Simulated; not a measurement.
CuS, a database entry at a rescaled volume

```
CELL_PARAMETERS angstrom
3.79684 0.00000 0.00000
-1.89842 3.28816 0.00000
0.00000 0.00000 16.36361
ATOMIC_POSITIONS crystal
Cu 0.33333 0.66667 0.75000
Cu 0.66667 0.33333 0.25000
Cu 0.33333 0.66667 0.10730
Cu 0.66667 0.33333 0.60730
Cu 0.33333 0.66667 0.39270
Cu 0.66667 0.33333 0.89270
S 0.33333 0.66667 0.25000
S 0.66667 0.33333 0.75000
S 0.00000 0.00000 0.06220
S 0.00000 0.00000 0.56220
S 0.00000 0.00000 0.43780
S 0.00000 0.00000 0.93780
```

Level: r2SCAN, no spin polarisation; 500 eV; 10×10×2 Γ-centred mesh; fermi-dirac occupations (width 0.0271 eV); the program, fixed geometry.

(1) Is it stable against the elements?

(2) Where is the largest force?

(3) What happens at the Fermi level?

(4) Is the cell too large or too small?

(5) Which element gives electrons and which takes them?

Origin: a database entry at a rescaled volume. Caveats: many states at the Fermi level without spin polarisation, so a magnetic state may lie lower.

Answers

(1) -0.28 eV an atom against the elements' usual phases (free molecules for gases, crystals otherwise, with no correction for O₂ or N₂), so it is bound against them; other compounds may still compete. Relaxing would lower it.

(2) The largest is on S9 (and as large on other atoms): 0.98 eV/Å, components (0.00, 0.00, 0.98). It makes 180° with the line to a nearest neighbour, S12 at 2.04 Å, pointing away from it.

(3) It is a metal, with about 3.8 states/eV a cell as the mean within 0.25 eV of the Fermi level, mostly S p (51 %) and Cu d (43 %).

(4) The pressure is -0.8 GPa (compression positive), so with the atoms held at these fractions the cell would first shrink; the forces are large, so a full relaxation may end otherwise. The principal stresses -2.0, -2.0, 1.8 GPa differ, so its shape would change too.

(5) Bader charges in e: Cu +0.53 to +0.58, S -0.85 to -0.42. In the mean Cu gives up most and S takes most.

Run time: the run behind this (12 atoms in its input) took 3.9 min of wall time on one thread (processor not recorded). The program was a development build.
